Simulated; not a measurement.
The following input was run with an electronic-structure code.

```yaml
crystal:
  lattice:
    - [2.4631294504, 1.4220884512, 1.9756665794]
    - [-2.4631294504, 1.4220884512, 1.9756665794]
    - [0.0, -2.8441769026, 1.9756665794]
  atoms:
    - { symbol: Li, position: [0.5, 0.5, 0.5] }
    - { symbol: Pb, position: [0.0, 0.0, 0.0] }
basis:
  ecutwfc: 420
kpoints:
  mp_grid: { grid: [12, 12, 12] }
hamiltonian:
  xc: pbe
scf:
  occupations: { method: gaussian, width: 0.1 }
output:
  forces: true
  stress: true
  eigenvalues: true
```

Command:
```bash
dft run input.yaml --threads 1 --pin off --max-ram 1331MiB --backend cpu --events-out ev --progress --plain --runs-dir out
```

These are results of an electronic-structure code, DFT PBE, scalar-relativistic, plane waves, PAW, not measurements.

From the run's log, abridged (iterations and final results):

```
SCF iter   1: F=—  HF=-12111.599517 eV  |F-HF|=—  |Δ(HF+E_count)|=         —  Δρ=7.64e-4  dr2=1.60e-4  ethr=1.77e-3  ⟨swp⟩=6.1  Hψ=14297  notcnv=0
SCF iter   2: F=—  HF=-12111.598800 eV  |F-HF|=—  |Δ(HF+E_count)|=   7.18e-4  Δρ=4.89e-4  dr2=5.29e-5  ethr=9.44e-7  ⟨swp⟩=2.3  Hψ=5651  notcnv=0
SCF iter   3: F=—  HF=-12111.598780 eV  |F-HF|=—  |Δ(HF+E_count)|=   2.01e-5  Δρ=1.44e-4  dr2=3.36e-6  ethr=3.11e-7  ⟨swp⟩=2.0  Hψ=3543  notcnv=0
SCF iter   4: F=—  HF=-12111.598786 eV  |F-HF|=—  |Δ(HF+E_count)|=   6.13e-6  Δρ=4.51e-5  dr2=7.30e-7  ethr=1.98e-8  ⟨swp⟩=2.1  Hψ=3982  notcnv=0
SCF iter   5: F=-12111.598786 eV  HF=-12111.598786 eV  |F-HF|=1.32e-8  |Δ(HF+E_count)|=   2.85e-7  Δρ=4.62e-6  dr2=1.55e-8  ethr=4.30e-9  ⟨swp⟩=2.4  Hψ=3821  notcnv=0
SCF iter   6: F=-12111.598786 eV  HF=-12111.598786 eV  |F-HF|=1.84e-9  |Δ(HF+E_count)|=   4.05e-9  Δρ=1.50e-6  dr2=1.93e-9  ethr=9.10e-11  ⟨swp⟩=3.6  Hψ=10384  notcnv=0
SCF 1 converged in 6 iterations: F = -12111.598786 eV  dr2 = 1.93e-9
SCF converged after 6 iterations
Free energy (F): -12111.598786 eV
Harris-Foulkes:  -12111.598786 eV  (|F-HF|=1.84e-9)
Internal energy: -12111.594705 eV  (E = F + TS)
E sigma→0 (E₀):  -12111.596745 eV
Entropy (-TS):   -0.004081 eV (-2.041 meV/atom)
Fermi energy:    9.083218 eV
--- Per-component energies (eV) ---
  E_band       = -130.354631
  E_kinetic    = 313.333518
  E_local      = -1200.723351  (includes V_loc(G=0)·N_el)
  E_nonlocal   = 316.275953
  E_hartree    = 469.043044
  E_xc         = -231.857607
  E_vxc        = -146.980380  (∫ρ·V_xc dr)
  E_paw        = -10428.260292  (= ΣΔE_a)
  E_vpaw       = -350.344972  (= ΣTr[D̂ρ^β])
  E_aug_tail   = 0.000060  (compensation charges beyond the density's cutoff)
  E_ewald      = -1349.406030
  E_smearing   = -0.004081  (= −TS)
--- Forces (eV/Å), atoms counted from 1 ---
  atom   1  Li     0.00000000     0.00000000     0.00000000
  atom   2  Pb     0.00000000     0.00000000     0.00000000
--- Stress (GPa, compression-positive) ---
        3.512063       0.000000       0.000000
        0.000000       3.512063       0.000000
        0.000000       0.000000       4.440599
  P = ⅓ Tr σ = 3.8216 GPa (38.216 kbar)
--- Band table (eV; the first three rows and the last of 189) ---
  k-point 0: bands = ["-37.6463", "-7.9403", "-7.9403", "-7.6430", "-7.6389", "-7.6389", "-1.8008", "11.2907", "11.4243", "11.4243", "15.0561", "15.6577", "15.6577"]
  k-point 1: bands = ["-37.6462", "-7.9391", "-7.9228", "-7.6485", "-7.6453", "-7.6393", "-1.7268", "10.5493", "11.4419", "11.5266", "15.1782", "15.7159", "16.4937"]
  k-point 2: bands = ["-37.6459", "-7.9358", "-7.8752", "-7.6658", "-7.6627", "-7.6381", "-1.5079", "9.0253", "11.7428", "11.8281", "15.2275", "15.8904", "18.3296"]
  k-point 188: bands = ["-37.6417", "-7.8491", "-7.8487", "-7.8487", "-7.4899", "-7.4899", "3.5331", "8.3280", "8.3280", "8.4779", "11.4787", "11.4787", "11.6384"]
```

The calculation finished and met its thresholds.

Spin–orbit coupling is left out, which can shift energies with elements as heavy as these.

Run time: the PBE single point behind this (2 atoms in its input) took 11 s (wall time) on one thread (processor not recorded). The program was a development build.
